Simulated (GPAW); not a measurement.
The system is ScF3.

```
Sc F
1.0
     4.01245    0.00000    0.00000
     0.00000    4.01245    0.00000
     0.00000    0.00000    4.01245
Sc F
1 3
Direct
  0.00000 0.00000 0.00000
  0.00000 0.00000 0.50000
  0.00000 0.50000 0.00000
  0.50000 0.00000 0.00000
```

* Program: GPAW 26.7.0
* Task: relaxation of cell and atoms
* Functional: BLYP
* Potentials or basis: PAW data sets generated in the run's folder for this functional
* Cutoff: 800 eV
* Basis: pw
* k mesh: 7 × 7 × 7
* Occupations: fermi-dirac, width 0.05 eV
* Spin: no spin polarisation

At the start: pressure 2.8 GPa; volume 16.15 Å³/atom.

Task: How do energy, volume and symmetry change on relaxing?

Result: Over 3 steps the energy falls by 8.6 meV/atom and the volume is 16.61 Å³/atom (+2.8 %); space group Pm-3m (No. 221, to 0.05 Å).

The path:
| step | energy change (eV) | largest force (eV/Å) | pressure (GPa) | volume (Å³) |
| --- | --- | --- | --- | --- |
| 1 | 0.0000 | 0.0000 | 2.80 | 64.60 |
| 2 | -0.0053 | 0.0000 | 2.49 | 64.80 |
| 3 | -0.0346 | 0.0000 | 0.07 | 66.43 |

Final structure:
```xyz
4
Lattice="4.0499 0.0000 0.0000 0.0000 4.0499 0.0000 0.0000 0.0000 4.0499" Properties=species:S:1:pos:R:3 pbc="T T T"
Sc    0.0000    0.0000    0.0000
F     0.0000    0.0000    2.0250
F     0.0000    2.0250    0.0000
F     2.0250    0.0000    0.0000
```

Caveat: the real-space grid changes only in steps as the cell moves.

Time and hardware: the BLYP cell relaxation behind this (4 atoms in its input) took 97 s of wall time on one thread of Arm Neoverse V1. The host was shared, so the time is rough.
